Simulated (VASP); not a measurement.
Runs of VASP 6.6.1 on MgSe. It takes space group Fm-3m (No. 225, cubic). Conventional cell: a = 5.451 Å, b = 5.451 Å, c = 5.451 Å, α = 90.00°, β = 90.00°, γ = 90.00°. Around Se (site symmetry m-3m) lie 6 Mg at 2.73 Å. Mg (site symmetry m-3m) is surrounded by 6 Se at 2.73 Å. 

| task | level | potentials or basis | spin | cell | k mesh | cutoff (eV) | smearing | k mesh for the DOS | ions in elastic constants | grid for exact exchange (PRECFOCK) | exchange at q = 0 | other keys | mesh quality | gap on the mesh (eV) | pressure (GPa) | largest force (eV/Å) |
| --- | --- | --- | --- | --- | --- | --- | --- | --- | --- | --- | --- | --- | --- | --- | --- | --- |
| single point | PBEsol | VASP PAW PBE potentials, release 64 (Se, Mg) | off | as given | 8 × 8 × 8 | 520 | gaussian 0.1 eV | - | - | - | - | - | not flagged | 1.76 | (a) | - |
| single point | BEEF-vdW | VASP PAW PBE potentials, release 64 (Se_GW, Mg_GW) | SOC, no magnetisation | atoms moved at random, drawn with an rms of 0.05 Å | 6 × 6 × 6 | 550 | gaussian 0.05 eV | - | - | - | - | - | not flagged | - | 2.8 | 0.09 |
| dielectric tensor | HF+D4 | VASP PAW PBE potentials, release 64 (Se, Mg) | off | volume scaled by 1.15 | 4 × 4 × 4 | 520 | fermi-dirac 0.1 eV | - | - | Fast | truncated | - | coarse | 8.26 | - | - |
| optical spectrum | AM05+D4 | VASP PAW PBE potentials, release 64 (Se, Mg) | off | atoms moved at random, drawn with an rms of 0.15 Å | 8 × 8 × 8 | 800 | gaussian 0.05 eV | - | - | - | - | ENCUT = 800 | not flagged | 1.81 | -0.8 | 0.26 |

**Question.** Fill in the values left out.

**Answer.** (a) -0.1.

Caveats: some runs use coarse meshes; the PAW data sets were made with another functional, which shifts forces and pressure a little; spectra need much finer meshes, so this one isn't converged (some runs); independent-particle spectra lack excitons (some runs).

A k mesh can miss the band edges, and rows without SOC leave out spin-orbit coupling on Se.

Runs at the PBE level aren't shown here.

Cost: 4 timed runs behind this (inputs of 2 atoms) needed 12 s to 9 min of wall time each, on one MPI rank of Intel Xeon Platinum 8559C (Emerald Rapids). Of these: PBEsol single point, 12 s; BEEF-vdW single point with spin-orbit coupling, 3.4 min. Launch command of the longest: `mpirun -np 1 vasp_std > vasp.out`. This isn't a like-for-like benchmark. The hosts were shared with other jobs, which can slow a run.
